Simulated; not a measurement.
**Sensitivity of the gradients in NaYF4 to the input**

Cell: a computed structure from the Materials Project (it need not be an observed phase).

Space group P-6 (No. 174); a = 5.9646, c = 6.9758 Å, γ = 120.00°.

```csv
site,Wyckoff,site symmetry,x,y,z
Na1,2g,3..,0.0000,0.0000,0.7850
Na3,1c,-6..,0.3333,0.6667,0.0000
Y4,2i,3..,0.6667,0.3333,0.2461
Y6,1d,-6..,0.3333,0.6667,0.5000
F7,3k,m..,0.9112,0.3017,0.5000
F8,3j,m..,0.8942,0.2754,0.0000
F11,6l,1,0.0753,0.6766,0.2627
```

One atom of each set is listed.

Reference run. Method: Kohn–Sham DFT, PBE, plane waves and PAW, scalar-relativistic, 420 eV cutoff, Γ-centred 4×4×3 k-points, Fermi–Dirac smearing 0.02 eV.

Problem. The input is changed as follows: `total_charge`: not typed → 10; `scf.max_iter`: not typed → 50. What happens to V_zz (10²¹ V/m²) and η?

Solution. 

```csv
site,V_zz reference,η reference,V_zz changed,η changed
Na1,1.64,0.00,0.013,0.00
Na3,-0.35,0.00,0.15,0.00
Y4,-0.19,0.00,0.45,0.00
Y6,-4.86,0.00,-2.34,0.00
F7,-3.13,0.38,13.32,0.68
F8,-4.36,0.02,15.29,0.27
F11,3.18,0.54,-8.87,0.81
```

The largest change of V_zz is on F8, from -4.36 to 15.29. In per cent, |V_zz| changes by -52 on Y (all sites that start above 2, bar those whose gradient vanishes or changes sign or whose main axis turns by over 40°). Where |V_zz| stays above 0.1, η moves most on F7, from 0.38 to 0.68. V_zz changes sign on F8 (same axis), F11 (same axis), F7 (same axis), Na3 (same axis), Y4 (same axis). The changed cell holds a charge of +10 on a uniform background, so it isn't the neutral crystal. At these positions the changed run has forces up to 0.6 eV/Å, so its atoms aren't at their own equilibrium. The gap no longer holds the Fermi energy in the changed run, so its gradients also hang on the k-mesh and the smearing. SCF iterations: 7 and 15. The changed input holds a charge that the system can't hold, so its numbers aren't properties of the crystal.

On the reference run: Without spin–orbit coupling (the program notes it for Y) the gradients can shift by some per cent, and by up to a factor of two, as the program warns.

Time and hardware: of two timed runs behind this (inputs of 18 atoms), the shorter took 22 s of wall time and the longer 28 s, on one thread of Intel Xeon Platinum 8488C (Sapphire Rapids). Launch command: `dft run input.yaml --threads 1 --pin off --max-ram 2560MiB --backend cpu --events-out ev --progress --plain --runs-dir out`. The hosts were shared with other jobs. The program was a development build.
